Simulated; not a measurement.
# NiTe (P6_3/mmc): one cell, many starting occupations (series 2), part 2 of 2

Aim: start the open shells of NiTe (P6_3/mmc) from different occupation matrices at one fixed cell, and see in which states the SCF ends. Cell and atoms stay fixed.

DFT LDA+U (U = 4 eV, J = 0.9 eV on Ni d), plane waves, PAW.

## 5. Random orbitals: fully mixed, one electron fewer

input.yaml reads:

```yaml
crystal:
  lattice:
    - [3.95699875, 0.0, 0.0]
    - [-1.97849938, 3.42686144, 0.0]
    - [0.0, 0.0, 5.35399979]
  atoms:
    - { symbol: Ni, position: [0.0, 0.0, 0.0], spin: 3.0 }
    - { symbol: Ni, position: [0.0, 0.0, 0.5], spin: 3.0 }
    - { symbol: Te, position: [0.3333333333, 0.6666666667, 0.25] }
    - { symbol: Te, position: [0.6666666667, 0.3333333333, 0.75] }
basis:
  ecutwfc: 420
  ecutrho_ratio: 4
kpoints:
  mp_grid: { grid: [6, 6, 4] }
hamiltonian:
  xc: lda
  hubbard:
    sites:
      - { site: 0, l: d, u: 4.0, j: 0.9, starting_ns: [{ spin: up, occupation_matrix: s0up }, { spin: down, occupation_matrix: s0down }] }
      - { site: 1, l: d, u: 4.0, j: 0.9, starting_ns: [{ spin: up, occupation_matrix: s1up }, { spin: down, occupation_matrix: s1down }] }
    occupation_matrices:
      s0up:
        matrix:
          - [0.97, 0.0, 0.0, 0.0, 0.0]
          - [0.0, 0.97, 0.0, 0.0, 0.0]
          - [0.0, 0.0, 0.97, 0.0, 0.0]
          - [0.0, 0.0, 0.0, 0.97, 0.0]
          - [0.0, 0.0, 0.0, 0.0, 0.97]
      s0down:
        matrix:
          - [0.43298, 0.07973, 0.08759, 0.09747, -0.44525]
          - [0.07973, 0.47038, 0.05621, 0.45439, 0.09502]
          - [0.08759, 0.05621, 0.04213, 0.06003, -0.07808]
          - [0.09747, 0.45439, 0.06003, 0.47917, 0.07613]
          - [-0.44525, 0.09502, -0.07808, 0.07613, 0.57534]
      s1up:
        matrix:
          - [0.97, 0.0, 0.0, 0.0, 0.0]
          - [0.0, 0.97, 0.0, 0.0, 0.0]
          - [0.0, 0.0, 0.97, 0.0, 0.0]
          - [0.0, 0.0, 0.0, 0.97, 0.0]
          - [0.0, 0.0, 0.0, 0.0, 0.97]
      s1down:
        matrix:
          - [0.45027, 0.1069, -0.2229, 0.10613, 0.38891]
          - [0.1069, 0.42869, -0.36857, -0.24725, -0.11325]
          - [-0.2229, -0.36857, 0.39216, 0.16927, -0.02947]
          - [0.10613, -0.24725, 0.16927, 0.2421, 0.2462]
          - [0.38891, -0.11325, -0.02947, 0.2462, 0.48678]
    ns_hold: { iters: 5 }
scf:
  occupations: { method: gaussian, width: 0.05 }
  lower_state_search: "off"
  max_iter: 150
output:
  forces: true
  stress: true
  eigenvalues: true
  populations: true
  hubbard: { sites: [{ site: 0, l: d }, { site: 1, l: d }] }
magnetization:
  spin_polarized: true
```

The typed matrices put 0.97 on the chosen orbitals and 0.02 on the others, and are held for 5 cycles.

On the command line:

```sh
> dft run input.yaml --threads 2 --pin off --max-ram 3072MiB --backend cpu --events-out ev --progress --plain --runs-dir out
```

Output (excerpt; [...] marks lines left out):

```text
Warning: crystal.symmetry: narrowed to the stabiliser of the occupation matrices — unitary ops 24 → 2; lowered by the specified shells (site 0, l: d), (site 1, l: d); largest admitted image defect 4.4e-16, smallest excluded 5.3e-1 — at a splitting's scale: the group the occupation [...]
Warning: RAYON_NUM_THREADS=2 ignored (pool sized by the plan → 2); use --threads N
Ni: projections on atomic orbitals take those of the free atom [Ne] 3s2 3p6 3d8 4s2, of charge +0.00 (hamiltonian.pseudopotentials.projection_atoms); the dataset's partial waves leave at most 1.6e-6 of an orbital's norm unspanned inside its sphere
Te: projections on atomic orbitals take those of the free atom [Kr] 4d10 5s2 5p4, of charge +0.00 (hamiltonian.pseudopotentials.projection_atoms); the dataset's partial waves leave at most 7.8e-6 of an orbital's norm unspanned inside its sphere
[...]
Pseudopotentials: kind: paw
Pseudopotential: Ni, paw, valence charge 18, recommended cutoff 420 eV (normal), Ni.paw
Pseudopotential: Te, paw, valence charge 16, recommended cutoff 420 eV (normal), Te.paw
Functional definition: SPW92
[...]
Crystal: 4 atoms, lattice volume = 72.601 Å³
[...]
WARN: hamiltonian.hubbard: on 2 of 4 specified blocks the occupation matrix of this SCF's result fails the test of the specified filling. At site 0 ↓ (sites count from 0 in the list of atoms of the cell that this SCF solves) the least filled combination of the orbitals specified full has [...]
  spilling = 0.007715 (of n_electrons = 68.000000)
--- Occupation matrices: 2 shells (run DFT+U table (all-electron-ortho-atomic); ε = 1.56e-3) ---
  Ni0 d_3D: site group D3d (-3m)
  Ni0 d_3D up     Tr n = 4.5913  λ = 0.862 0.862 0.937 0.965 0.965  [2× xz 0.26 Eg(1.00) | z2 1.00 A1g(1.00) | 2× xy 0.26 Eg(1.00)]
  Ni0 d_3D dn     Tr n = 4.4609  λ = 0.805 0.805 0.927 0.961 0.961  [2× xz 0.29 Eg(1.00) | z2 1.00 A1g(1.00) | 2× xy 0.29 Eg(1.00)]
  specified occupation → Ni0 d_3D up: matrix, ‖Δ‖_F = 0.1569, Tr Δ = +0.2587, displaced = 0.1294, d_λ = 0.1569; orbital distance = 0.0000
  specified occupation → Ni0 d_3D dn: matrix, ‖Δ‖_F = 1.5337, Tr Δ = -2.4609, displaced = 1.4100, d_λ = 1.4342; orbital distance = 1.6343
  Ni1 d_3D: site group D3d (-3m)
  Ni1 d_3D up     Tr n = 4.5913  λ = 0.862 0.862 0.937 0.965 0.965  [2× xz 0.26 Eg(1.00) | z2 1.00 A1g(1.00) | 2× xy 0.26 Eg(1.00)]
  Ni1 d_3D dn     Tr n = 4.4609  λ = 0.805 0.805 0.927 0.961 0.961  [2× xz 0.29 Eg(1.00) | z2 1.00 A1g(1.00) | 2× xy 0.29 Eg(1.00)]
  specified occupation → Ni1 d_3D up: matrix, ‖Δ‖_F = 0.1569, Tr Δ = +0.2587, displaced = 0.1294, d_λ = 0.1569; orbital distance = 0.0000
  specified occupation → Ni1 d_3D dn: matrix, ‖Δ‖_F = 1.5168, Tr Δ = -2.4609, displaced = 1.3846, d_λ = 1.4342; orbital distance = 1.5333
  Tr n, λ and their labels are of the run-group-symmetrised matrices; stabiliser: 24 of 48 elements of G0×{1,Θ} (closed), max defect 3.9e-5 at τ = 3.3e-4
```

It took 27 s on 2 threads of Intel Xeon 6975P-C (Granite Rapids), shared host; peak memory 0.77 GiB.

It ends with no gap, pressure -6.3 GPa, moments in spheres Ni 0.15 μB, largest force component 0.00 eV/Å, 2 symmetry operations imposed. The program reports that the typed filling wasn't kept.

The shells' filling, with natural orbitals sorted by occupation:

| shell | channel | electrons | over 0.8 | 0.2 to 0.8 | under 0.2 |
| --- | --- | --- | --- | --- | --- |
| Ni 3d (atom 1) | up | 4.59 | 5 | 0 | 0 |
| Ni 3d (atom 1) | down | 4.46 | 5 | 0 | 0 |

## 6. Random orbitals: drawn by pairs, second filling

input.yaml reads:

```yaml
crystal:
  lattice:
    - [3.95699875, 0.0, 0.0]
    - [-1.97849938, 3.42686144, 0.0]
    - [0.0, 0.0, 5.35399979]
  atoms:
    - { symbol: Ni, position: [0.0, 0.0, 0.0], spin: 0.3 }
    - { symbol: Ni, position: [0.0, 0.0, 0.5], spin: 0.3 }
    - { symbol: Te, position: [0.3333333333, 0.6666666667, 0.25] }
    - { symbol: Te, position: [0.6666666667, 0.3333333333, 0.75] }
basis:
  ecutwfc: 420
  ecutrho_ratio: 4
kpoints:
  mp_grid: { grid: [6, 6, 4] }
hamiltonian:
  xc: lda
  hubbard:
    sites:
      - { site: 0, l: d, u: 4.0, j: 0.9, starting_ns: [{ spin: up, occupation_matrix: s0up }, { spin: down, occupation_matrix: s0down }] }
      - { site: 1, l: d, u: 4.0, j: 0.9, starting_ns: [{ spin: up, occupation_matrix: s1up }, { spin: down, occupation_matrix: s1down }] }
    occupation_matrices:
      s0up:
        matrix:
          - [0.97, 0.0, 0.0, 0.0, 0.0]
          - [0.0, 0.25587, -0.41042, 0.0, 0.0]
          - [0.0, -0.41042, 0.73413, 0.0, 0.0]
          - [0.0, 0.0, 0.0, 0.97, 0.0]
          - [0.0, 0.0, 0.0, 0.0, 0.97]
      s0down:
        matrix:
          - [0.495, 0.0, -0.475, 0.0, 0.0]
          - [0.0, 0.97, 0.0, 0.0, 0.0]
          - [-0.475, 0.0, 0.495, 0.0, 0.0]
          - [0.0, 0.0, 0.0, 0.97, 0.0]
          - [0.0, 0.0, 0.0, 0.0, 0.97]
      s1up:
        matrix:
          - [0.97, 0.0, 0.0, 0.0, 0.0]
          - [0.0, 0.25587, -0.41042, 0.0, 0.0]
          - [0.0, -0.41042, 0.73413, 0.0, 0.0]
          - [0.0, 0.0, 0.0, 0.97, 0.0]
          - [0.0, 0.0, 0.0, 0.0, 0.97]
      s1down:
        matrix:
          - [0.495, 0.0, -0.475, 0.0, 0.0]
          - [0.0, 0.97, 0.0, 0.0, 0.0]
          - [-0.475, 0.0, 0.495, 0.0, 0.0]
          - [0.0, 0.0, 0.0, 0.97, 0.0]
          - [0.0, 0.0, 0.0, 0.0, 0.97]
    ns_hold: { iters: 12 }
scf:
  occupations: { method: gaussian, width: 0.05 }
  lower_state_search: "off"
  max_iter: 150
output:
  forces: true
  stress: true
  eigenvalues: true
  populations: true
  hubbard: { sites: [{ site: 0, l: d }, { site: 1, l: d }] }
magnetization:
  spin_polarized: true
```

The typed matrices put 0.97 on the chosen orbitals and 0.02 on the others, and are held for 12 cycles.

On the command line:

```sh
> dft run input.yaml --threads 2 --pin off --max-ram 3072MiB --backend cpu --events-out ev --progress --plain --runs-dir out
```

Output (excerpt; [...] marks lines left out):

```text
Warning: crystal.symmetry: narrowed to the stabiliser of the occupation matrices — unitary ops 24 → 2; lowered by the specified shells (site 0, l: d), (site 1, l: d); largest admitted image defect 4.4e-16, smallest excluded 4.1e-1 — at a splitting's scale: the group the occupation [...]
Warning: RAYON_NUM_THREADS=2 ignored (pool sized by the plan → 2); use --threads N
Ni: projections on atomic orbitals take those of the free atom [Ne] 3s2 3p6 3d8 4s2, of charge +0.00 (hamiltonian.pseudopotentials.projection_atoms); the dataset's partial waves leave at most 1.6e-6 of an orbital's norm unspanned inside its sphere
Te: projections on atomic orbitals take those of the free atom [Kr] 4d10 5s2 5p4, of charge +0.00 (hamiltonian.pseudopotentials.projection_atoms); the dataset's partial waves leave at most 7.8e-6 of an orbital's norm unspanned inside its sphere
[...]
[... 4 set-up lines as earlier in the session ...]
[...]
Crystal: 4 atoms, lattice volume = 72.601 Å³
[...]
WARN: hamiltonian.hubbard: on 4 of 4 specified blocks the occupation matrix of this SCF's result fails the test of the specified filling. At site 0 ↑ (sites count from 0 in the list of atoms of the cell that this SCF solves) the least filled combination of the orbitals specified full has [...]
  spilling = 0.007715 (of n_electrons = 68.000000)
--- Occupation matrices: 2 shells (run DFT+U table (all-electron-ortho-atomic); ε = 1.57e-3) ---
  Ni0 d_3D: site group D3d (-3m)
  Ni0 d_3D up     Tr n = 4.4609  λ = 0.805 0.805 0.927 0.961 0.961  [2× xz 0.29 Eg(1.00) | z2 1.00 A1g(1.00) | 2× xy 0.29 Eg(1.00)]
  Ni0 d_3D dn     Tr n = 4.5913  λ = 0.862 0.862 0.937 0.965 0.965  [2× yz 0.26 Eg(1.00) | z2 1.00 A1g(1.00) | 2× x2-y2 0.26 Eg(1.00)]
  specified occupation → Ni0 d_3D up: matrix, ‖Δ‖_F = 0.8784, Tr Δ = -0.5609, displaced = 0.5775, d_λ = 0.8036; orbital distance = 0.9614
  specified occupation → Ni0 d_3D dn: matrix, ‖Δ‖_F = 0.9169, Tr Δ = -0.6913, displaced = 0.5604, d_λ = 0.8492; orbital distance = 1.1141
  Ni1 d_3D: site group D3d (-3m)
  Ni1 d_3D up     Tr n = 4.4609  λ = 0.805 0.805 0.927 0.961 0.961  [2× yz 0.29 Eg(1.00) | z2 1.00 A1g(1.00) | 2× x2-y2 0.29 Eg(1.00)]
  Ni1 d_3D dn     Tr n = 4.5913  λ = 0.862 0.862 0.937 0.965 0.965  [2× xz 0.26 Eg(1.00) | z2 1.00 A1g(1.00) | 2× xy 0.26 Eg(1.00)]
  specified occupation → Ni1 d_3D up: matrix, ‖Δ‖_F = 0.8784, Tr Δ = -0.5609, displaced = 0.5775, d_λ = 0.8035; orbital distance = 0.9614
  specified occupation → Ni1 d_3D dn: matrix, ‖Δ‖_F = 0.9169, Tr Δ = -0.6913, displaced = 0.5604, d_λ = 0.8492; orbital distance = 1.1141
  Tr n, λ and their labels are of the run-group-symmetrised matrices; stabiliser: 24 of 48 elements of G0×{1,Θ} (closed), max defect 2.9e-5 at τ = 3.3e-4
```

Run time: 35 s. Hardware: 2 threads of Intel Xeon 6975P-C (Granite Rapids), shared host; peak memory 0.76 GiB.

End state: no gap, pressure -6.3 GPa, moments in spheres Ni -0.15 μB, largest force component 0.00 eV/Å, 2 symmetry operations imposed. The program reports that the typed filling wasn't kept.

How the shells are filled (orbitals counted by the eigenvalues of the occupation matrices):

| shell | channel | electrons | over 0.8 | 0.2 to 0.8 | under 0.2 |
| --- | --- | --- | --- | --- | --- |
| Ni 3d (atom 1) | up | 4.46 | 5 | 0 | 0 |
| Ni 3d (atom 1) | down | 4.59 | 5 | 0 | 0 |

## 7. Results

The summary covers parts 1 to 2.

Energies count from the lowest free state and have the smearing extrapolated to zero.

| start | energy (meV/atom) | gap (eV) | pressure (GPa) | largest moment (μB) | SCF cycles | time |
| --- | --- | --- | --- | --- | --- | --- |
| from atoms, symmetry kept, no search (earlier series) | 0.0 | metal | -6.3 | 0.15 | 14 | 5.2 s |
| random orbitals: fully mixed, one electron fewer | 0.0 | metal | -6.3 | 0.15 | 27 | 27 s |
| random orbitals: single harmonics, second filling | 0.0 | metal | -6.3 | 0.15 | 45 | 21 s |
| random orbitals: drawn by pairs, second filling | 0.0 | metal | -6.3 | 0.15 | 38 | 35 s |
| random orbitals: single harmonics, first filling | 0.0 | metal | -6.3 | 0.15 | 39 | 18 s |
| random orbitals: fully mixed, first filling | 0.0 | metal | -6.3 | 0.15 | 41 | 35 s |

The 6 free runs end within about 1 meV/atom of each other. The lowest state found need not be the ground state, and the geometry wasn't relaxed for any of them.
